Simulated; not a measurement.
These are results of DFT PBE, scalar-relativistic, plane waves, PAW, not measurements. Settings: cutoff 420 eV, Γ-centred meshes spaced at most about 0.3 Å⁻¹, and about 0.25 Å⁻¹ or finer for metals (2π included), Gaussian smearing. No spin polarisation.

Each guess is relaxed in cell and atoms at zero pressure, on a coarse mesh first where it starts far from rest and then on a converged one. The steps can't lower the symmetry of the start, but it can rise. Energies are static (0 K, no zero-point motion).

Two unrelaxed guesses for Ca2GeN2:

A.

```yaml
crystal:
  lattice:
    - [3.90119, -3.95402, 0.00000]
    - [3.90119, 3.95402, 0.00000]
    - [0.00000, 0.00000, 3.77743]
  atoms:
    - { symbol: Ca, position: [0.22600, 0.22600, 0.50000] }
    - { symbol: Ca, position: [0.77400, 0.77400, 0.50000] }
    - { symbol: Ge, position: [0.00000, 0.00000, 0.00000] }
    - { symbol: N, position: [0.75000, 0.25000, 0.00000] }
    - { symbol: N, position: [0.25000, 0.75000, 0.00000] }
```

B.

```yaml
crystal:
  lattice:
    - [3.43939, 0.00000, 0.00000]
    - [0.00000, 3.43939, 0.00000]
    - [0.00000, 0.00000, 8.32669]
  atoms:
    - { symbol: Ca, position: [0.50000, 0.50000, 0.27506] }
    - { symbol: Ca, position: [0.50000, 0.50000, 0.72494] }
    - { symbol: Ge, position: [0.00000, 0.00000, 0.00000] }
    - { symbol: N, position: [0.50000, 0.00000, 0.50000] }
    - { symbol: N, position: [0.00000, 0.50000, 0.50000] }
```

Question: Do they relax into the same structure? If not, which is lower?

Answer: No. A ends lower, by 0.31 eV/atom. A: Cmmm at 23.3 Å³/atom → Cmmm at 17.6 Å³/atom; B: P4/mmm at 19.7 Å³/atom → P4/mmm at 17.5 Å³/atom. The shortest distance is 1.90 Å (Ge–N) in the end of A and 2.31 Å (N–N) in the end of B. End of A. Conventional cell: a = 6.394 Å, b = 8.388 Å, c = 3.278 Å. Ca is surrounded by 4 N at 2.48 Å and 1 Ca at 2.68 Å; around Ge lie 2 N at 1.90 Å; N is surrounded by 1 Ge at 1.90 Å and 4 Ca at 2.48 Å. End of B. Conventional cell: a = 3.266 Å, c = 8.201 Å. Around Ca lie 4 N at 2.36 Å, 5 Ca at 3.27–3.40 Å and 4 Ge at 3.33 Å; Ge has 4 Ge at 3.27 Å and 8 Ca at 3.33 Å; N is surrounded by 4 N at 2.31 Å and 4 Ca at 2.36 Å.

Ends held by symmetry can be saddle points. Neither end is the lowest form computed: that has space group P4_2/mbc (No. 135), is reached from a Materials Project cell and lies 0.78 eV/atom below the better end. Some structure types and database cells were kept out of the candidates from the start, so a known form may be missing.
